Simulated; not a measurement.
Does relaxation matter for the field gradients of AgCl with Na replacing Ag?

Start: a supercell of AgCl (space group P2_1/m) built from a COD entry (listed for 8.6 GPa), with all atoms left at the host's positions.

Space group Pm (No. 6); a = 7.0600, b = 8.0220, c = 10.4860 Å, β = 100.69°.

```csv
site,Wyckoff,site symmetry,x,y,z
Na,1a,m,0.0785,0.0000,0.1050
Ag2,1a,m,0.0785,0.0000,0.6050
Ag3,1b,m,0.0785,0.5000,0.1050
Ag4,1b,m,0.0785,0.5000,0.6050
Ag5,1a,m,0.5785,0.0000,0.1050
Ag6,1a,m,0.5785,0.0000,0.6050
Ag7,1b,m,0.5785,0.5000,0.1050
Ag8,1b,m,0.5785,0.5000,0.6050
Ag9,2c,1,0.4215,0.2500,0.3950
Ag10,2c,1,0.4215,0.2500,0.8950
Ag13,2c,1,0.9215,0.2500,0.3950
Ag14,2c,1,0.9215,0.2500,0.8950
Cl17,1a,m,0.1540,0.0000,0.3525
Cl18,1a,m,0.1540,0.0000,0.8525
Cl19,1b,m,0.1540,0.5000,0.3525
Cl20,1b,m,0.1540,0.5000,0.8525
Cl21,1a,m,0.6540,0.0000,0.3525
Cl22,1a,m,0.6540,0.0000,0.8525
Cl23,1b,m,0.6540,0.5000,0.3525
Cl24,1b,m,0.6540,0.5000,0.8525
Cl25,2c,1,0.3460,0.2500,0.1475
Cl26,2c,1,0.3460,0.2500,0.6475
Cl29,2c,1,0.8460,0.2500,0.1475
Cl30,2c,1,0.8460,0.2500,0.6475
```

One atom of each set is listed.

The numbers come from a DFT calculation (PBE, plane waves and PAW, scalar-relativistic, 420 eV cutoff, Γ-centred 3×3×2 k-points, Fermi–Dirac smearing 0.01 eV).

The largest force at the start is 1.0 eV/Å. Relaxing the ions at fixed cell moves them by 0.220 Å at most (atom 17, Cl) and 0.126 Å rms.

```csv
site,moved (Å),first shell before,first shell after,V_zz before (10²¹ V/m²),η before
Na,0.131,6 Cl at 2.55–2.80 Å,6 Cl at 2.62–2.70 Å,0.42,0.31
Ag2,0.150,6 Cl at 2.55–2.80 Å; also 2 Ag at 3.03 Å,6 Cl at 2.66–2.74 Å; also 2 Ag at 2.99 Å,2.10,0.22
Ag8,0.158,6 Cl at 2.55–2.80 Å; also 2 Ag at 3.03 Å,6 Cl at 2.68–2.78 Å; also 2 Ag at 2.90 Å,2.08,0.08
Cl17,0.220,"1 Na at 2.55 Å, 5 Ag at 2.68–2.80 Å","1 Na at 2.62 Å, 5 Ag at 2.66–2.74 Å",-5.09,0.13
Cl18,0.209,"5 Ag at 2.55–2.73 Å, 1 Na at 2.80 Å","5 Ag at 2.64–2.75 Å, 1 Na at 2.70 Å",-3.04,0.88
Cl19,0.140,6 Ag at 2.55–2.80 Å,6 Ag at 2.66–2.73 Å,-4.20,0.56
Cl23,0.124,6 Ag at 2.55–2.80 Å,6 Ag at 2.67–2.78 Å,-4.17,0.53
Cl26,0.145,6 Ag at 2.55–2.80 Å,6 Ag at 2.68–2.74 Å,-4.18,0.54
Cl29,0.160,"5 Ag at 2.55–2.80 Å, 1 Na at 2.68 Å","1 Na at 2.65 Å, 5 Ag at 2.67–2.75 Å",4.74,0.99
Cl30,0.180,6 Ag at 2.55–2.80 Å,6 Ag at 2.66–2.74 Å,-4.16,0.54
```

(1) How do the gradients change?

Results:

(1) 

```tsv
site	V_zz after	η after	change of V_zz
Na	0.38	0.27	-0.04
Ag2	2.58	0.40	+0.48
Ag8	2.21	0.48	+0.13
Cl17	-6.36	0.13	-1.27
Cl18	4.40	0.89	–
Cl19	-3.30	0.09	+0.90
Cl23	-4.31	0.14	-0.14
Cl26	-4.15	0.33	+0.03
Cl29	4.52	0.83	-0.22
Cl30	-3.56	0.11	+0.60
```

The largest change of V_zz along a kept axis is on Cl17, from -5.09 to -6.36. The whole tensor moves most on Cl30, by 2.94 along its most changed direction. In per cent, |V_zz| changes by +6 to +23 on Ag, -21 to +25 on Cl (all sites that start above 0.5, bar those whose gradient vanishes or changes sign or whose main axis turns by over 40°). Where |V_zz| stays above 0.1 and the axes keep their order, η moves most on Cl19, from 0.56 to 0.09. On Ag2, Na V_xx and V_yy change places (or their axes turn by over 50°), so the two values of η hide a larger change. On Cl18 the largest principal value lies along another axis in the second run, so the two V_zz can't be compared directly. The table leaves out 14 of the 24 sites, with |V_zz| up to 5.35; their tensors move by 2.46 at most along any direction. The statements above cover all sites. The host's own positions weren't relaxed first, so part of the change far from the defect can be the host's relaxation.

The defect repeats with the cell of 32 atoms, so it feels its images: sites between two images don't show the values beside a lone defect, and zeros or small values of η there can come from the images' arrangement. Ag and Cl carry a gradient in the pure host already, so the values there aren't the defect's effect alone. Without spin–orbit coupling (the program notes it for Ag) the gradients can shift by some per cent, and by up to a factor of two, as the program warns. The cell keeps the host's lattice, where the PBE pressure is 10 GPa.
Before: Forces reach 0.9 eV/Å even beyond 5.5 Å from the defect, so the host's positions may themselves be off equilibrium. With a gap of 0.9 eV on this mesh, small gradients can still move by 0.1 × 10²¹ V/m² or more as the k-mesh gets denser. The neighbours have not yet relaxed around the defect (largest force 1.0 eV/Å), so a real crystal will differ.
After: The relaxation keeps the site symmetry m of the start, so the impurity can move only within its mirror plane; a start off the site could end lower. With a gap of 0.8 eV on this mesh, small gradients can still move by 0.1 × 10²¹ V/m² or more as the k-mesh gets denser.

Cost: of two timed runs behind this (inputs of 32 atoms), the shorter needed 52 s of wall time and the longer 2.9 min, on 4 threads of Arm Neoverse V2. Launch command: `dft run input.yaml --threads 4 --pin off --max-ram 8192MiB --backend cpu --events-out ev --progress --plain --runs-dir out`. The machines were shared, and the program was a development build.
